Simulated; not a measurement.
A crystal relaxed with r2SCAN+rVV10 in a plane-wave code has space group I-42m (No. 121) and a = 8.491 Å, c = 7.224 Å.

| atom | site | x | y | z |
| --- | --- | --- | --- | --- |
| Tl | 4c | 0.0000 | 0.5000 | 0.0000 |
| Sn | 2a | 0.0000 | 0.0000 | 0.0000 |
| Hg | 2b | 0.0000 | 0.0000 | 0.5000 |
| Xx | 8i | 0.1818 | 0.1818 | 0.2395 |

r2SCAN gives an indirect gap of 0.25 eV, from M to X–P (0.50 of the way from X); the least direct gap is 0.64 eV at Z. With HSE06 the valence top lies at M and the conduction bottom at X–P (0.50 of the way from X), 0.47 eV higher; the smallest vertical gap, at Z, is 0.82 eV. Meshes: r2SCAN 6×6×6, HSE06 4×4×4.

Q: Which element is Xx?
A. Se
B. Te
C. O
D. S

A: B. Xx is Te: an 8-atom cell of Tl2SnHgTe4 from a published structure. Tl is surrounded by 8 Te at 3.56–3.64 Å and 2 Tl at 3.61 Å; Sn is surrounded by 4 Te at 2.79 Å; Hg is surrounded by 4 Te at 2.88 Å; Te is surrounded by 1 Sn at 2.79 Å and 1 Hg at 2.88 Å and 4 Tl at 3.56–3.64 Å.

No spin polarisation; the structure comes from an open crystallographic database, the properties from the calculation.

Spin-orbit coupling is left out; in compounds of Pb, Bi, Tl or Hg it can lower a gap by up to about 1 eV, split its edges or invert the bands.

Where an edge lies off the special points, it is a point of the mesh or the k point where a search put PBE's edge or least direct gap, reused for the other functionals, whose own edges may lie a little apart.
